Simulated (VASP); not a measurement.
MgAu:

```
Au Mg
1.0
     3.25900    0.00000    0.00000
     0.00000    3.25900    0.00000
     0.00000    0.00000    3.25900
Au Mg
1 1
Direct
  0.00000 0.00000 0.00000
  0.50000 0.50000 0.50000
```

Program: VASP 6.6.1. Alike in all runs: no spin polarisation; cell as given; k mesh 8 × 8 × 8; cutoff (eV) 520.

Order these runs on this cell by their pressure, lowest first.
A. level BLYP+D3(BJ); potentials or basis VASP PAW PBE potentials, release 64 (Au, Mg); smearing gaussian 0.05 eV; other keys NELMDL = -12; ALGO = Fast
B. level RPBE; potentials or basis VASP PAW PBE potentials, release 54 (Au, Mg); smearing gaussian 0.02 eV
C. level PBEsol+rVV10; potentials or basis VASP PAW PBE potentials, release 54 (Au, Mg); smearing tetrahedron

A (-2.6 GPa), C (-0.8 GPa), B (6.7 GPa).

Caveats: the PAW data sets were made with another functional, which shifts forces and pressure a little; pairwise dispersion overbinds metals, which lowers pressure and volume (some runs); tetrahedron occupations give inexact forces and stress in metals (some runs).

Time and hardware: 3 timed runs behind this (inputs of 2 atoms) needed 7.1 to 27 s of wall time each, on one MPI rank of Intel Xeon Platinum 8259CL (Skylake/Cascade Lake). The hosts were shared, so the times are rough.
